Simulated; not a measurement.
## ZrN: strain energy, fitted

ZrN, P6_3/mmc, a = 3.163 Å, c = 5.440 Å. This isn't the usual stable structure of the compound. The program: PBEsol, PAW, 420 eV, Γ-centred 18×18×10 mesh on 4 atoms, Gaussian smearing 0.10 eV; no spin polarisation. Series: equal strain along all axes, cell held, atoms fixed by symmetry; x is the strain in per cent. y is the free energy over the unstrained cell, V0 = 11.785 Å³/atom.

```
x (%) y (meV/atom)
 -4.5        205.42
 -3.0         86.84
 -1.5         20.64
  0.0          0.00
  1.5         18.85
  3.0         71.77
  4.5             ?
```

Task: Fit y = c2 x² + c3 x³ to the other rows, turn c2 into a modulus, and predict the missing energy.

Result: Least squares on the rows shown. y = 8.8307 x² − 0.28992 x³. In eV per unit strain² c2 is 88.31; the stiffness is B for this strain (E = 9/2 B V0 ε², shape held): 2 × 88.31 × 160.2 / (9 × 11.785) = 267 GPa. At x = 4.5 the fit asked for gives 152.40 meV/atom. The run gave 153.98 meV/atom, so the fit is 1.58 meV/atom too low, 0.77 % of the span of the series, against an rms of 0.25 meV/atom on the fitted rows. The row lies outside the fitted range. With a term in x⁴ added, a fit to the same known rows predicts 154.57 meV/atom, so most of the miss is curvature that the known rows already hold.

Time and hardware: 7 of the runs behind this (PBEsol single point; inputs of 4 atoms) took 7.1 to 12 s of wall time each (median 8.1 s), on one thread of Arm Neoverse V1 or Arm Neoverse V2. Launch command: `dft run input.yaml --threads 1 --pin off --max-ram 2560MiB --backend cpu --events-out ev --progress --plain --runs-dir out`. The hosts were shared, so the times are rough. The program was a development build.
